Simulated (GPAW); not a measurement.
**HfS2: band structure with BEEF-vdW**

**The experiment to reproduce.**

From “Stress-Tuned Optical Transitions in Layered 1T-MX2 (M=Hf, Zr, Sn; X=S, Se) Crystals”, 2022, pmc:9565717, for a bulk crystal of HfS2: band gap 1.96 eV (indirect).

The system is HfS2.

```
Hf S
1.0
     3.63966    0.00000    0.00000
    -1.81983    3.15204    0.00000
     0.00000    0.00000    6.05556
Hf S
1 2
Direct
  0.00000 0.00000 0.00000
  0.33333 0.66667 0.23605
  0.66667 0.33333 0.76395
```

The cell is a database's computed one.

```yaml
Program: GPAW 26.7.0
Task: band structure
Functional: BEEF-vdW
Potentials_or_basis: GPAW PAW data sets (gpaw-data 1.2.1)
Cutoff: 600 eV
Basis: pw
k_mesh: 6 × 6 × 3
Occupations: fermi-dirac, width 0.05 eV
Spin: spin-orbit coupling, no magnetisation
Maxiter: 150
Band_path: GMKGALHA,LM,KH
Band_points: 80
spin_axis_theta_degrees: 90
spin_axis_phi_degrees: 0
Soc_after_scf: second variation
```

```
Largest force           : 0.282 eV/Å
Band gap on the k mesh  : 1.31 eV, indirect (least direct gap 2.01 eV)
Band gap along the path : 1.27 eV, indirect (least direct gap 2.01 eV)
```

Forces on the atoms (eV/Å):
```
Hf   0.000  0.000  0.000
S    0.000  0.000  0.282
S    0.000  0.000 -0.282
```

Levels at the corners of the path, in eV from the valence-band top:
```tsv
point	band 20	band 21	band 22	band 23	band 24	band 25	band 26	band 27	band 28	band 29
Γ	-0.22	-0.04	-0.04	0.00	0.00	2.01	2.01	2.05	2.05	2.80
M	-2.34	-1.73	-1.73	-1.20	-1.20	1.40	1.40	3.88	3.88	4.18
K	-2.05	-1.98	-1.98	-1.57	-1.57	2.65	2.65	3.59	3.59	3.87
Γ	-0.22	-0.04	-0.04	0.00	0.00	2.01	2.01	2.05	2.05	2.80
A	-1.57	-0.24	-0.24	-0.09	-0.09	2.00	2.00	2.03	2.03	3.05
L	-2.25	-1.14	-1.14	-0.83	-0.83	1.27	1.27	3.89	3.89	4.19
H	-1.97	-1.76	-1.76	-1.75	-1.75	2.78	2.78	3.35	3.35	3.61
A	-1.57	-0.24	-0.24	-0.09	-0.09	2.00	2.00	2.03	2.03	3.05
L	-2.25	-1.14	-1.14	-0.83	-0.83	1.27	1.27	3.89	3.89	4.19
M	-2.34	-1.73	-1.73	-1.20	-1.20	1.40	1.40	3.88	3.88	4.18
K	-2.05	-1.98	-1.98	-1.57	-1.57	2.65	2.65	3.59	3.59	3.87
H	-1.97	-1.76	-1.76	-1.75	-1.75	2.78	2.78	3.35	3.35	3.61
```

It took 86 s on 1 thread of Arm Neoverse V1, on a shared host, peak memory 0.4 GiB.

Against the measured gap of HfS2, 1.96 eV (indirect; quoted in “Stress-Tuned Optical Transitions in Layered 1T-MX2 (M=Hf, Zr, Sn; X=S, Se) Crystals”, 2022, pmc:9565717), the calculated 1.27 eV is off by -0.69 eV. The value is that of BEEF-vdW, without temperature or zero-point motion. The cell is a database's relaxed one, not the measured one, which moves gaps too.

Caveat: spin-orbit coupling was added after a scalar SCF, so levels and gaps hold it while energy, forces, pressure and moments don't; this program's spin-orbit splittings come out too wide for heavy elements; the PAW data sets were made with another functional, which shifts forces and pressure a little.
